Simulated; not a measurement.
**Polymorphs of TlGaTe₂**

Computed with DFT PBE, scalar-relativistic, plane waves, PAW. Settings: cutoff 420 eV, Γ-centred meshes no coarser than 0.19 Å⁻¹ for metals and 0.3 Å⁻¹ for insulators (2π included), Gaussian smearing.

Temperature and zero-point effects are left out. Only the structures computed here compete, so a lower one can exist. For metals, differences of a few meV/atom aren't resolved. Spin–orbit coupling is left out. No run is spin-polarised.

```csv
#,started from,space group,atoms,V (Å³/atom),ΔE (meV/atom),gap on mesh (eV)
1,database cell,I4/mcm (No. 140),8,32.4,0,0.54
2,layered alpha-NaFeO2 type,R-3m (No. 166),4,30.3,153,0.00
```

The lowest structure: Space group I4/mcm (No. 140), tetragonal, a = 8.646 Å, c = 6.929 Å. Tl is coordinated by 2 Tl at 3.46 Å, 8 Te at 3.65 Å and 4 Ga at 4.32 Å; Ga is coordinated by 4 Te at 2.68 Å; Te is coordinated by 2 Ga at 2.68 Å. Its energy against the elements is -0.367 eV/atom. Energies over the elements count from the lowest elemental structures computed at the same level, with no empirical corrections.

```
Tl Ga Te
1.0
    -4.32292    4.32292    3.46440
     4.32292   -4.32292    3.46440
     4.32292    4.32292   -3.46440
Tl Ga Te
2 2 4
Cartesian
  0.0000 0.0000 1.7322
  0.0000 0.0000 5.1966
  0.0000 4.3229 1.7322
  4.3229 0.0000 1.7322
  1.4503 5.7732 0.0000
  2.8726 1.4503 0.0000
  2.8726 -1.4503 3.4644
  1.4503 2.8726 3.4644
```

The second: Space group R-3m (No. 166), trigonal, a = 4.211 Å, c = 23.710 Å. Around Tl lie 6 Te at 3.40 Å; around Ga lie 6 Te at 2.90 Å; around Te lie 3 Ga at 2.90 Å (next Tl at 3.40 Å).

Task: At what pressure would number 2, the only denser structure, take over if both were incompressible?

Result: ΔE/ΔV is 153 meV/atom over 32.37 − 30.35 Å³/atom, about 12 GPa. This crude estimate ignores compression.

Run times: 8 of the runs behind this (inputs of 2 to 8 atoms) needed 4.9 s to 4.2 min of wall time each (median 91 s), on 1 to 2 threads of various Arm Neoverse and Intel Xeon processors (where recorded). Some hosts were shared, and the program was a development build.
